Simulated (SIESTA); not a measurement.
SiO2:

```
CELL_PARAMETERS angstrom
3.97557 2.29530 2.61654
-3.97557 2.29530 2.61654
0.00000 -4.59060 2.61654
ATOMIC_POSITIONS crystal
Si 0.28433 0.50000 0.71567
Si 0.50000 0.71567 0.28433
Si 0.71567 0.28433 0.50000
O 0.33352 0.66648 0.00000
O 0.66648 0.00000 0.33352
O 0.00000 0.33352 0.66648
O 0.69051 0.50000 0.30949
O 0.50000 0.30949 0.69051
O 0.30949 0.69051 0.50000
```

The cell comes from a database or a generator and needn't be the stable form of this composition.

Base run:

```yaml
Program: SIESTA 5.4.2
Functional: LDA
Potentials_or_basis: PseudoDojo 0.4 standard (LDA files)
Basis: DZP (energy shift 0.003 Ry)
Grid_cutoff: 800 Ry
Energy_shift: 0.003 Ry
k_mesh: 5 × 5 × 5
Occupations: fermi-dirac, width 0.05 eV
Spin: no spin polarisation
```

Its results: band gap on the k mesh 6.38 eV, indirect (least direct gap 6.41 eV); pressure 0.0 GPa; largest force 0.329 eV/Å.

Q: The run is repeated on the same cell with these changes: functional from LDA to PBEsol; potentials or basis from PseudoDojo 0.4 standard (LDA files) to PseudoDojo 0.4 standard (PBEsol files). What comes out?

A: Band gap on the k mesh 6.44 eV, indirect (least direct gap 6.47 eV); pressure 4.0 GPa; largest force 0.732 eV/Å.

Caveats: the basis of atomic orbitals isn't converged, which shifts pressures, moduli and gaps.

A k mesh can miss the band edges.

Wall-clock times with 9 atoms in the input: LDA band structure, 85 s; PBEsol band structure, 91 s. They ran on one thread of Arm Neoverse V1. Launch command: `siesta SiO2.fdf > SiO2.out 2>&1`. This isn't a like-for-like benchmark. The hosts were shared with other jobs.
